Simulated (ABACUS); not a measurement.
# SiC (Moissanite 3C) (F-43m) in ABACUS: notebook

One crystal, SiC (Moissanite 3C), is run at these levels: revTPSS, PBE; tasks: single point.

Everything below comes from runs of ABACUS 3.10.1. Logs are shortened: lines on timing, memory, paths and dates and some standing lists are left out, and cuts for length are marked.

**The experiment to reproduce.**

From “Insight into the structural, elastic and electronic properties of a new orthorhombic 6O-SiC polytype”, 2020, pmc:7200658, for a bulk crystal of SiC: band gap 2.4 eV (indirect).

How close the calculation comes is told below.

## (1) The structure

The structure is cubic, space group F-43m (No. 216). The conventional cell has a = 4.358 Å, b = 4.358 Å, c = 4.358 Å, α = 90.00°, β = 90.00°, γ = 90.00°. Around Si (site symmetry -43m) lie 4 C at 1.89 Å. C (site symmetry -43m) is surrounded by 4 Si at 1.89 Å.

## (2) Single point, revTPSS

The input, INPUT:

```
INPUT_PARAMETERS
suffix              SiC
calculation         scf
basis_type          pw
pseudo_dir          ./
latname             fcc
symmetry            1
dft_functional      MGGA_X_REVTPSS+MGGA_C_REVTPSS
ecutwfc             95
pseudo_rcut         10
nspin               1
nbands              14
ks_solver           dav
smearing_method     fd
smearing_sigma      0.00367493
scf_thr             1e-08
scf_nmax            100
mixing_type         broyden
mixing_beta         0.7
cal_force           1
cal_stress          1
mixing_tau          1
out_chg             1
kpar                4
```

The input, STRU:

```
ATOMIC_SPECIES
Si 28.0850 Si_ONCV_PBE-1.2.upf
C 12.0110 C_ONCV_PBE-1.2.upf

LATTICE_CONSTANT
8.2354264511

ATOMIC_POSITIONS
Direct

Si
0.0
1
0.0000000000 0.0000000000 0.0000000000 1 1 1

C
0.0
1
0.2500000000 0.2500000000 0.2500000000 1 1 1
```

The input, KPT:

```
K_POINTS
0
Gamma
6 6 6 0 0 0
```

Potentials or basis: SG15 ONCV 1.2 PBE, plane waves.

On the command line:

```bash
$ OMP_NUM_THREADS=1 mpirun -np 4 abacus > log
```

running log:

```text
ABACUS v3.10.1

               Atomic-orbital Based Ab-initio Computation at UStc

 ------------------------------------------------------------------------------------

 READING GENERAL INFORMATION
                           global_out_dir = OUT.SiC/
                           global_in_card = INPUT
                               pseudo_dir = ./
                              orbital_dir =
                                    DSIZE = 4
                                    GSIZE = 1

 READING UNITCELL INFORMATION
                                    ntype = 2
                  lattice constant (Bohr) = 8.23543
              lattice constant (Angstrom) = 4.358

 READING ATOM TYPE 1
                               atom label = Si
                      L=0, number of zeta = 1
                      L=1, number of zeta = 1
                      L=2, number of zeta = 1
             number of atom for this type = 1

 READING ATOM TYPE 2
                               atom label = C
                      L=0, number of zeta = 1
                      L=1, number of zeta = 1
                      L=2, number of zeta = 1
             number of atom for this type = 1

                        TOTAL ATOM NUMBER = 2
DIRECT COORDINATES
    atom                   x                   y                   z     mag                  vx                  vy                  vz
taud_Si1            0.0000000000        0.0000000000        0.0000000000  0.0000        0.0000000000        0.0000000000        0.0000000000
taud_C1            0.2500000000        0.2500000000        0.2500000000  0.0000        0.0000000000        0.0000000000        0.0000000000

                          Volume (Bohr^3) = 139.636
                             Volume (A^3) = 20.6919

 Lattice vectors: (Cartesian coordinate: in unit of a_0)
                 -0.5                  +0                +0.5
                   +0                +0.5                +0.5
                 -0.5                +0.5                  +0
 Reciprocal vectors: (Cartesian coordinate: in unit of 2 pi/a_0)
                   -1                  -1                  +1
                   +1                  +1                  +1
                   -1                  +1                  -1
 The esolver type has been set to : ksdft_pw

                PAO radial cut off (Bohr) = 10

 Read in pseudopotential file is Si_ONCV_PBE-1.2.upf
                     pseudopotential type = NC
          exchange-correlation functional = PBE
                 nonlocal core correction = 0
                        valence electrons = 4
                                     lmax = 1
                           number of zeta = 0
                     number of projectors = 4
                           L of projector = 0
                           L of projector = 0
                           L of projector = 1
                           L of projector = 1
 XC functional updated to : MGGA_X_REVTPSS+MGGA_C_REVTPSS
          exchange-correlation functional = MGGA_X_REVTPSS+MGGA_C_REVTPSS
                PAO radial cut off (Bohr) = 10

 Read in pseudopotential file is C_ONCV_PBE-1.2.upf
                     pseudopotential type = NC
          exchange-correlation functional = PBE
                 nonlocal core correction = 0
                        valence electrons = 4
                                     lmax = 1
                           number of zeta = 0
                     number of projectors = 4
                           L of projector = 0
                           L of projector = 0
                           L of projector = 1
                           L of projector = 1
 XC functional updated to : MGGA_X_REVTPSS+MGGA_C_REVTPSS
          exchange-correlation functional = MGGA_X_REVTPSS+MGGA_C_REVTPSS
     initial pseudo atomic orbital number = 0

 SETUP THE ELECTRONS NUMBER
            electron number of element Si = 4
      total electron number of element Si = 4
             electron number of element C = 4
       total electron number of element C = 4
            AUTOSET number of electrons:  = 8
                           occupied bands = 4
                                   NBANDS = 14
                                   NLOCAL = 18

 SETUP THE PLANE WAVE BASIS
 energy cutoff for charge/potential (unit:Ry) = 380
            fft grid for charge/potential = [ 40, 40, 40 ]
                        fft grid division = [ 1, 1, 1 ]
        big fft grid for charge/potential = [ 40, 40, 40 ]
                                     nbxx = 64000
                                     nrxx = 64000

 SETUP PLANE WAVES FOR CHARGE/POTENTIAL
                    number of plane waves = 17477
                         number of sticks = 889

 PARALLEL PW FOR CHARGE/POTENTIAL
     PROC   COLUMNS(POT)             PW
        1            889          17477
[... 46 lines left out ...]
                                       S6 = 0
                              POINT GROUP = T_d
                                       C2 = 3
                                       C3 = 8
                                       C4 = 0
                                       C6 = 0
                                       S1 = 6
                                       S3 = 0
                                       S4 = 6
                                       S6 = 0
               POINT GROUP IN SPACE GROUP = T_d

 SETUP K-POINTS
                                    nspin = 1
                   Input type of k points = Monkhorst-Pack(Gamma)
                                   nkstot = 216
                       right hand lattice = 1
(for reciprocal lattice: )
                             BRAVAIS TYPE = 2
                     BRAVAIS LATTICE NAME = 02. Cubic I (body-centered)
                                    ibrav = 2
                       right hand lattice = 1
(for k-lattice: )
                             BRAVAIS TYPE = 2
                     BRAVAIS LATTICE NAME = 02. Cubic I (body-centered)
                                    ibrav = 2
                       right hand lattice = 1
                        ROTATION MATRICES = 48
                               nkstot_ibz = 16
K-POINTS REDUCTION ACCORDING TO SYMMETRY
     IBZ    DIRECT_X    DIRECT_Y    DIRECT_Z  WEIGHT  ibz2bz
       1  0.00000000  0.00000000  0.00000000  0.0046       0
       2  0.16666667  0.16666667  0.16666667  0.0370       1
       3  0.33333333  0.33333333  0.33333333  0.0370       2
       4  0.50000000  0.50000000  0.50000000  0.0185       3
       5  0.16666667  0.16666667  0.00000000  0.0278       7
       6  0.33333333  0.33333333  0.16666667  0.1111       8
[... 8 lines left out ...]
      15  0.50000000  0.33333333 -0.33333333  0.1111      52
      16  0.50000000  0.33333333 -0.16666667  0.0556      58

                               nkstot now = 16
[... K-POINTS DIRECT COORDINATES: 16 rows ...]

           k-point number in this process = 4
       minimum distributed K point number = 4
[... stars of the k points ...]

[... K-POINTS CARTESIAN COORDINATES: 4 rows ...]

[... K-POINTS DIRECT COORDINATES: 4 rows ...]

 SETUP PLANE WAVES FOR WAVE FUNCTIONS
     energy cutoff for wavefunc (unit:Ry) = 95
              fft grid for wave functions = [ 40, 40, 40 ]
                    number of plane waves = 2685
                         number of sticks = 253

 PARALLEL PW FOR WAVE FUNCTIONS
     PROC   COLUMNS(POT)             PW
        1            253           2685
 --------------- sum -------------------
        1            253           2685

 SETUP NONLOCAL PSEUDOPOTENTIALS IN PLANE WAVE BASIS
 Si non-local projectors:
 projector 1 L=0
 projector 2 L=0
 projector 3 L=1
 projector 4 L=1
 C non-local projectors:
 projector 1 L=0
 projector 2 L=0
 projector 3 L=1
 projector 4 L=1
      TOTAL NUMBER OF NONLOCAL PROJECTORS = 16

 Init Non-Local PseudoPotential table :
 Init Non-Local-Pseudopotential done.

                                     npwx = 2186

 -------------------------------------------
 SELF-CONSISTENT
 -------------------------------------------
                                 init_chg = atomic

 PW ALGORITHM --------------- ION=   1  ELEC=   1--------------------------------

 Density error is 0.378739578432
                          Error Threshold = 0.01
----------------------------------------------------------
     Energy           Rydberg                 eV
----------------------------------------------------------
 E_KohnSham     -19.1715367921       -260.8421397893
 E_Harris       -18.0488539625       -245.5672562605
 E_Fermi        0.6954649692         9.4622863401
----------------------------------------------------------
[... 63 lines left out ...]
 Density error is 4.07696228804e-10
                          Error Threshold = 1.81304660911e-10
----------------------------------------------------------
     Energy           Rydberg                 eV
----------------------------------------------------------
 E_KohnSham     -19.2787309060       -262.3005905299
 E_KS(sigma->0) -19.2787309040       -262.3005905029
 E_Harris       -19.2787222802       -262.3004731701
 E_band         2.0713617369         28.1823222415
 E_one_elec     5.3680422657         73.0359619190
 E_Hartree      2.3399560465         31.8367353026
 E_xc           -6.0555074450        -82.3894055336
 E_Ewald        -20.9312217693       -284.7838821638
 E_entropy(-TS) -0.0000000040        -0.0000000542
 E_descf        0.0000000000         0.0000000000
 E_exx          0.0000000000         0.0000000000
 E_Fermi        0.7456404300         10.1449585074
----------------------------------------------------------

 charge density convergence is achieved
 final etot is -262.30059053 eV
 EFERMI = 10.144958507 eV

 STATE ENERGY(eV) AND OCCUPATIONS    NSPIN == 1
 1/4 kpoint (Cartesian) = 0.0000 0.0000 0.0000 (2133 pws)
       1       -6.17272     0.00925926
       2        9.46824     0.00925925
       3        9.46824     0.00925925
       4        9.46824     0.00925925
       5        15.8886    1.19539e-52
       6        17.2037    4.51535e-64
       7        17.2037    4.51535e-64
       8        17.2037    4.51535e-64
       9        24.4868        0.00000
      10        24.4868        0.00000
      11        25.8433        0.00000
      12        26.9312        0.00000
      13        26.9312        0.00000
      14        26.9312        0.00000
[... 35 lines left out ...]
       2       0.860805      0.0370370
       3        8.43755      0.0370370
       4        8.43755      0.0370370
       5        15.1415    1.47641e-45
       6        17.0367    5.09856e-62
       7        17.0367    5.09856e-62
       8        19.5016    1.98566e-83
       9        25.7485        0.00000
      10        27.2036        0.00000
      11        27.2036        0.00000
      12        30.2148        0.00000
      13        30.2148        0.00000
      14        32.4384        0.00000

------------------------------------------------------------------------------------------
 TOTAL-FORCE (eV/Angstrom)
------------------------------------------------------------------------------------------
                       Si1         0.0000000000         0.0000000000         0.0000000000
                        C1         0.0000000000         0.0000000000         0.0000000000
------------------------------------------------------------------------------------------

----------------------------------------------------------------
 TOTAL-STRESS (KBAR)
----------------------------------------------------------------
        17.8091900551         0.0000000000        -0.0000000000
         0.0000000000        17.8091900551         0.0000000000
         0.0000000000         0.0000000000        17.8091900551
----------------------------------------------------------------
 TOTAL-PRESSURE: 17.809190 KBAR

 --------------------------------------------
 !FINAL_ETOT_IS -262.3005905299410756 eV
 --------------------------------------------
```

It took 4.3 s on 4 MPI ranks of AMD EPYC 9R45 (Zen 5), shared host; peak memory 0.32 GiB.

Results:

```yaml
Free_energy: -262.3006 eV
Pressure: 1.8 GPa
Band_gap_on_the_k_mesh: 1.35 eV, indirect (least direct gap 4.52 eV)
```

Caveat: the potentials were made for another functional, which shifts forces and pressure.

## (3) Single point, PBE

The input, INPUT:

```
INPUT_PARAMETERS
suffix              SiC
calculation         scf
basis_type          lcao
pseudo_dir          ./
orbital_dir         ./
latname             fcc
symmetry            1
dft_functional      pbe
ecutwfc             100
pseudo_rcut         10
nspin               1
nbands              14
ks_solver           genelpa
smearing_method     fd
smearing_sigma      0.00367493
scf_thr             1e-07
scf_nmax            100
mixing_type         broyden
mixing_beta         0.7
cal_force           1
cal_stress          1
out_mul             1
out_chg             1
```

STRU, as its differences from that of step 2:

```diff
@@ -1,4 +1,8 @@
 ATOMIC_SPECIES
-Si 28.0850 Si_ONCV_PBE-1.2.upf
-C 12.0110 C_ONCV_PBE-1.2.upf
+Si 28.0850 Si.upf
+C 12.0110 C.upf
+
+NUMERICAL_ORBITAL
+Si_confined-atom_7au_3s3p2d1f.orb
+C_confined-atom_6au_3s3p2d1f.orb
```

The input, KPT:

```
K_POINTS
0
Gamma
9 9 9 0 0 0
```

Potentials or basis: PseudoDojo NC SR 0.4.1 PBE standard, TZDP LCAO (the cutoffs set its grid).

On the command line:

```bash
$ OMP_NUM_THREADS=1 mpirun -np 4 abacus > log
```

It took 10 s on 4 MPI ranks of Intel Xeon Platinum 8488C (Sapphire Rapids), shared host; peak memory 0.52 GiB.

The run converged. Its results:

| Quantity | Value |
| --- | --- |
| Free energy | -279.4174 eV |
| Pressure | 3.5 GPa |
| Band gap on the k mesh | 1.53 eV, indirect (least direct gap 4.65 eV) |
| Mulliken charges | Si +0.34; C -0.34 e |

Levels at points of the mesh, in eV from the valence-band top:
| k point | band 2 | band 3 | band 4 | band 5 | band 6 | band 7 |
| --- | --- | --- | --- | --- | --- | --- |
| (0.00, 0.00, 0.00) | 0.00 | 0.00 | 0.00 | 6.28 | 7.32 | 7.32 |

Caveat: the atomic orbitals were generated for these runs and aren't a published set; Mulliken charges move with the basis; an odd mesh through Γ misses points on the zone boundary, where band edges often lie; the basis of atomic orbitals isn't converged, which shifts pressures, moduli and gaps.

## (4) Against experiment

Step 2. A measured gap of SiC is 2.4 eV (indirect; quoted in “Insight into the structural, elastic and electronic properties of a new orthorhombic 6O-SiC polytype”, 2020, pmc:7200658); the calculated 1.35 eV misses it by -1.05 eV. The value is that of revTPSS on a finite k mesh, which can miss the band edges, without temperature or zero-point motion.

Step 3. The gap isn't set beside the deposited one, since this odd mesh misses points on the zone boundary.
